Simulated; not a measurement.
A 3-atom cell of Rb2Te (Fm-3m) from a materials database, relaxed with r2SCAN in a PAW code. Space group Fm-3m (No. 225), cubic; a = 8.552 Å in the conventional setting, 52.13 Å³ an atom. Rb is surrounded by 4 Te at 3.70 Å; Te is surrounded by 8 Rb at 3.70 Å.

The axes x, y and z are those of this cell:
```
CELL_PARAMETERS angstrom
0.00000 4.27615 4.27615
4.27615 0.00000 4.27615
4.27615 4.27615 0.00000
ATOMIC_POSITIONS crystal
Rb 0.25000 0.25000 0.25000
Rb 0.75000 0.75000 0.75000
Te 0.00000 0.00000 0.00000
```

Unstrained: PBE gives an indirect gap of 1.915 eV, from X to Γ; the least direct gap is 2.116 eV at Γ. With r2SCAN the valence top lies at X and the conduction bottom at Γ, 2.292 eV higher; the smallest vertical gap, at Γ, is 2.489 eV. HSE06 gives an indirect gap of 2.661 eV, from X to Γ; the least direct gap is 2.856 eV at Γ. Meshes: PBE 6×6×6, r2SCAN 6×6×6, HSE06 4×4×4. Strains are changes of length per length. After each strain the atoms were relaxed again with r2SCAN in this cell and within any symmetry left, so distortions that break it or need a larger cell weren't tested; points keep the names that they have in the unstrained zone. (Simulation; spin polarisation is off.)

**Question.** One strain changed the r2SCAN stress by xx -0.56, yy -0.56, zz -0.32 GPa (compression positive) and the gap by -0.087 eV (PBE), -0.085 eV (r2SCAN), -0.097 eV (HSE06). Which kind of strain was it, and roughly how large?

**Answer.** Biaxial +2.12 % in x and y, z held. The pattern of the stress gives the kind; the size needs the stiffness, so it is an estimate.

**Question.** Apply uniaxial -0.67 % along x, other directions held. How far does the gap move, against the unstrained cell?

**Answer.** PBE: the gap goes from 1.915 to 1.922 eV (+0.007 eV). r2SCAN: the gap goes from 2.292 to 2.299 eV (+0.007 eV). HSE06: the gap goes from 2.661 to 2.669 eV (+0.008 eV). The r2SCAN energy rises by 0.2 meV an atom.

**Question.** One strain changed the r2SCAN stress by xx -0.76, yy -0.76, zz -0.76 GPa (compression positive) and the gap by -0.122 eV (PBE), -0.120 eV (r2SCAN), -0.140 eV (HSE06). Which kind of strain was it, and roughly how large?

**Answer.** Isotropic +2.42 % on every length. The pattern of the stress gives the kind; the size needs the stiffness, so it is an estimate.

**Question.** Estimate what epitaxial -1.96 % in the xy plane, free normal strain +1.71 % does to the gap.

**Answer.** PBE: the gap goes from 1.915 to 1.923 eV (+0.008 eV); the X points, equivalent before, split by 30 meV, and the valence top lies at those like (1/2, 1/2, 0). r2SCAN: the gap goes from 2.292 to 2.300 eV (+0.008 eV); the X points, equivalent before, split by 31 meV, and the valence top lies at those like (1/2, 1/2, 0). HSE06: the gap goes from 2.661 to 2.672 eV (+0.011 eV); the X points, equivalent before, split by 34 meV, and the valence top lies at those like (1/2, 1/2, 0). The r2SCAN energy rises by 2.8 meV an atom.

No spin-orbit coupling is included; it can move band edges with weight on the heavy atoms by tenths of an eV.

The meshes of the hybrids are coarse, so their gaps aren't converged to the digits shown.

Wall-clock times with 3 atoms in the input: PBE single point (5 runs), 1.2 to 2 s each; r2SCAN single point (5 runs), 2.9 to 5 s each; HSE06 single point (5 runs), 39 to 51 s each. They ran on 4 threads of Arm Neoverse V1. Launch command: `dft run input.yaml --threads 4 --pin off --max-ram 4608MiB --backend cpu --events-out ev --progress --plain --runs-dir out`. The times give a sense of scale, and aren't a controlled comparison. The hosts were shared with other jobs. The program was a development build.
